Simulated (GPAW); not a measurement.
Runs of GPAW 26.7.0 on TiAu. Symmetry: Pm-3m, No. 221, cubic system. Conventional cell: a = 3.254 Å, b = 3.254 Å, c = 3.254 Å, α = 90.00°, β = 90.00°, γ = 90.00°. Au (site symmetry m-3m) is surrounded by 8 Ti at 2.82 Å. Ti (site symmetry m-3m) is surrounded by 8 Au at 2.82 Å. Measurements of this composition are mostly on another form, of space group No. 51.

| task | level | potentials or basis | smearing | band path | band points | pressure (GPa) | V0 of scaled cells (Å³/atom) | B0 (GPa) |
| --- | --- | --- | --- | --- | --- | --- | --- | --- |
| band structure | PBEsol | PAW data sets generated in the run's folder for this functional, pw | fermi-dirac 0.05 eV | GXMGRX,MR | 100 | -4.5 | - | - |
| equation of state | LDA | the program's PAW data sets (release 1.2.1) made for this functional, pw | fermi-dirac 0.05 eV | - | - | - | (b) | 174 |
| equation of state | PBEsol | PAW data sets generated in the run's folder for this functional, pw | fermi-dirac 0.05 eV | - | - | - | 16.77 | 160 |
| single point | LDA | the program's PAW data sets (release 1.2.1) made for this functional, pw | gaussian 0.05 eV | - | - | (a) | - | - |

Alike in all rows: no spin polarisation; cell as given; k mesh 8 × 8 × 8; cutoff (eV) 600.

Task: Fill in the values left out.

Result: (a) -8.7; (b) 16.33.

Not every run made on this cell is shown here.

Wall times with 2 atoms in the input: LDA single point, 17 s; PBEsol band structure, 41 s; LDA equation of state, 93 s; PBEsol equation of state, 1.7 min. They ran on one thread of Arm Neoverse V1 or Arm Neoverse V2. This isn't a like-for-like benchmark. The hosts were shared, so the times are rough.
